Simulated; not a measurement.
## Settings compared: KZnAs

The command:

```bash
dft run input.yaml --threads 1 --pin off --max-ram 2560MiB --backend cpu --events-out ev --progress --plain --runs-dir out
```

The input file (plane waves):

```yaml
crystal:
  lattice:
    - [4.232869, 0.0, 0.0]
    - [-2.116435, 3.665775, 0.0]
    - [0.0, 0.0, 10.240942]
  atoms:
    - { symbol: K, position: [0.0, 0.0, 0.0] }
    - { symbol: K, position: [0.0, 0.0, 0.5] }
    - { symbol: Zn, position: [0.3333, 0.6667, 0.75] }
    - { symbol: Zn, position: [0.6666, 0.3333, 0.25] }
    - { symbol: As, position: [0.3333, 0.6667, 0.25] }
    - { symbol: As, position: [0.6666, 0.3333, 0.75] }
  symmetry: { tolerance: 0.0003 }
kpoints:
  mp_grid: { grid: [5, 5, 2], shift: [0, 0, 0] }
magnetization:
  spin_polarized: false
scf:
  occupations: { method: fermi_dirac, width: 0.0223 }
hamiltonian:
  pseudopotentials: { kind: paw }
  xc: pbe
basis:
  ecutwfc: 420
output:
  forces: true
  stress: true
  eigenvalues: true
relax:
  max_steps: 40
  cell: {}
```

Origin of the cell: a database entry, scaled a little.

Output of this run (shortened):

```
SCF iter   1: F=—  HF=-19428.708247 eV  Δρ=2.03e-3  dr2=1.33e-2
SCF iter   2: F=—  HF=-19428.703652 eV  Δρ=1.08e-3  dr2=3.35e-3  defer=31
SCF iter   3: F=—  HF=-19428.704089 eV  Δρ=7.75e-4  dr2=5.41e-4  defer=31
SCF iter   4: F=—  HF=-19428.703836 eV  Δρ=2.34e-4  dr2=1.01e-4  defer=31
SCF iter   5: F=—  HF=-19428.703948 eV  Δρ=1.12e-4  dr2=2.82e-5  defer=31
SCF iter   6: F=—  HF=-19428.703946 eV  Δρ=3.38e-5  dr2=2.27e-6  defer=31
SCF iter   7: F=—  HF=-19428.703949 eV  Δρ=1.75e-5  dr2=4.57e-7  defer=31
SCF iter   8: F=-19428.703949 eV  HF=-19428.703949 eV  Δρ=3.77e-6  dr2=2.72e-8
relax step   1: F+E_penalty+E_count = -19428.703949 eV  Δ(F+E_penalty+E_count) = +0.000e0 eV  max|allowed force component| = 1.789e-16 eV/Å  Δτ_max = 0.0000 Å  P = +0.910 GPa  Ω = 158.906 Å³ […]
relax step   2: F+E_penalty+E_count = -19428.713376 eV  Δ(F+E_penalty+E_count) = -9.427e-3 eV  max|allowed force component| = 1.723e-16 eV/Å  Δτ_max = 0.0000 Å  P = +0.348 GPa  Ω = 161.515 Å³ […]
relax step   3: F+E_penalty+E_count = -19428.715175 eV  Δ(F+E_penalty+E_count) = -1.799e-3 eV  max|allowed force component| = 3.277e-16 eV/Å  Δτ_max = 0.0000 Å  P = +0.013 GPa  Ω = 163.399 Å³ […]
relax step   4: F+E_penalty+E_count = -19428.716017 eV  Δ(F+E_penalty+E_count) = -8.420e-4 eV  max|allowed force component| = 2.598e-16 eV/Å  Δτ_max = 0.0000 Å  P = +0.013 GPa  Ω = 163.399 Å³  stress off target by 2.79e-2 GPa […]
SCF 4 converged in 8 iterations: F = -19428.716017 eV  dr2 = 1.12e-11
basis re-selected at this cell: Δ(F+E_penalty+E_count) = -8.420e-4 eV, ΔP = +0.000 GPa vs the last step (what re-selecting the basis moved, of the pressure what is left beyond the Pulay corre […]
SCF converged after 8 iterations
Free energy (F): -19428.716017 eV
Harris-Foulkes:  -19428.716017 eV  (|F-HF|=1.13e-10)
Internal energy: -19428.715965 eV  (E = F + TS)
E sigma→0 (E₀):  -19428.715991 eV
Entropy (-TS):   -0.000052 eV (-0.009 meV/atom)
Fermi energy:    6.216355 eV
--- Per-component energies (eV) ---
  E_band       = -749.629340
  E_kinetic    = 976.192788
  E_local      = -9646.132421  (includes V_loc(G=0)·N_el)
  E_nonlocal   = -92.156199
  E_hartree    = 4493.355305
  E_xc         = -703.352540
  E_vxc        = -592.389919  (∫ρ·V_xc dr)
  E_paw        = -8886.412128  (= ΣΔE_a)
  E_vpaw       = -381.853480  (= ΣTr[D̂ρ^β])
  E_aug_tail   = -0.000689  (compensation charges beyond the density's cutoff)
  E_ewald      = -5570.210082
  E_smearing   = -0.000052  (= −TS)
  Σ components = -19428.716017   (vs F -19428.716017, Δ=0.00e0)
--- Forces (eV/Å), atoms counted from 1 ---
  atom   1  K     -0.000000    -0.000000     0.000000
  atom   2  K      0.000000     0.000000     0.000000
  atom   3  Zn    -0.000000     0.000000    -0.000000
  atom   4  Zn     0.000000    -0.000000     0.000000
  atom   5  As    -0.000000     0.000000    -0.000000
  atom   6  As     0.000000    -0.000000     0.000000
  max |Σ_I F_I| component: 4.63e-18 eV/Å
--- Stress (GPa, compression-positive) ---
        0.006254       0.000000       0.000000
        0.000000       0.006254       0.000000
        0.000000       0.000000       0.027892
  P = ⅓ Tr σ = 0.0135 GPa (0.135 kbar)
--- Relaxed structure (3 steps of the walk, 3 accepted, 1 SCFs on fresh bases) ---
  F+E_penalty+E_count = -19428.716017 eV   max|allowed force component| = 2.598e-16 eV/Å   (the final SCF, on the basis selected at the relaxed cell)
  cell:  # Å, volume = 163.3993 Å³
    - [4.260773, 2.905e-7, 0.0]
    - [-2.130387, 3.689937, 0.0]
    - [0.0, 0.0, 10.393047]
  atoms:
    - { symbol: K, position: [-1.696e-17, 0.0, 0.0] }
    - { symbol: K, position: [-1.696e-17, 0.0, 0.5] }
    - { symbol: Zn, position: [0.333333, 0.666667, 0.75] }
    - { symbol: Zn, position: [0.666667, 0.333333, 0.25] }
    - { symbol: As, position: [0.333333, 0.666667, 0.25] }
    - { symbol: As, position: [0.666667, 0.333333, 0.75] }
```

The same input was run again with these changes:

1. `scf.mixing.preconditioner` default → none
2. `kpoints.mp_grid.grid` [5, 5, 2] → [4, 4, 2]; `scf.occupations.method` fermi_dirac → gaussian; `scf.occupations.width` 0.0223 → 0.2
3. `scf.occupations.width` 0.0223 → 0.3
4. `crystal.symmetry` { tolerance: 0.0003 } → { detect: false }; `scf.occupations.method` fermi_dirac → tetrahedron; `scf.occupations.width` 0.0223 → default

| run | end | SCF iterations | volume (Å³/atom) | max force component (eV/Å) | moment (μB) | ΔE(σ→0) (meV/atom) |
| --- | --- | --- | --- | --- | --- | --- |
| base | converged | 26 | 27.23 | 0.000 | – | 0 |
| 1 | converged | 24 | 27.23 | 0.000 | – | 0.00 |
| 2 | converged | 25 | 27.26 | 0.000 | – | 21.66 |
| 3 | converged | 24 | 27.47 | 0.000 | – | 6.56 |
| 4 | converged | 49 | 27.26 | 0.000 | – | 0.00 |

Energies are compared only where functional, datasets, charge and starting cell are the same.

Not properties of the system: run 2 (too coarse or loose: `kpoints.mp_grid.grid` = [4, 4, 2], `scf.occupations.width` = 0.2), run 3 (too coarse or loose: `scf.occupations.width` = 0.3).

Caveats of the base run: the relaxation held the start's symmetry, so the end may be a saddle point.

Run 2: the k mesh is coarse if the cell is a metal; wide smearing.
Run 3: the k mesh is coarse if the cell is a metal; wide smearing.
Run 4: forces and stress under tetrahedra may miss the slope of the energy; the displaced walk ended near the symmetry of the start; the program displaced the start to leave a saddle point.

Time of the base run: 21 s of wall time on 1 CPU thread(s) of a shared host, from the program's own first density.
